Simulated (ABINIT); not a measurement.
Crystal: SnAs.

```
CELL_PARAMETERS angstrom
0.00000 2.84050 2.84050
2.84050 0.00000 2.84050
2.84050 2.84050 0.00000
ATOMIC_POSITIONS crystal
Sn 0.00000 0.00000 0.00000
As 0.50000 0.50000 0.50000
```

Base run:

```yaml
Program: ABINIT 10.8.3 (patched build)
Functional: PBE
Potentials_or_basis: JTH PAW PBE v2.0
Cutoff: 599 eV
k_mesh: 6 × 6 × 6
Occupations: fermi-dirac, width 0.05 eV
Spin: no spin polarisation
```

Its results: band gap on the k mesh none (metal or under the smearing width); pressure 4.6 GPa.

**Question.** After a change of settings the same cell gave: band gap on the k mesh none (metal or under the smearing width); pressure 1.1 GPa. Which change was it?
A. functional from PBE to PBEsol
B. k mesh from 6 × 6 × 6 to 10 × 10 × 10
C. functional from PBE to BP86; k mesh from 6 × 6 × 6 to 8 × 8 × 8

**Answer.** A.

PBEsol binds more tightly than PBE, so the same cell stands under less pressure.

Caveats: the PAW data sets were made with another functional, which shifts forces and pressure a little (some runs).

Cost: 7 timed runs behind this (inputs of 2 atoms) took 20 s to 2.7 min of wall time each (median 57 s), on one thread of Arm Neoverse V1 or Arm Neoverse V2. The hosts were shared, so the times are rough.
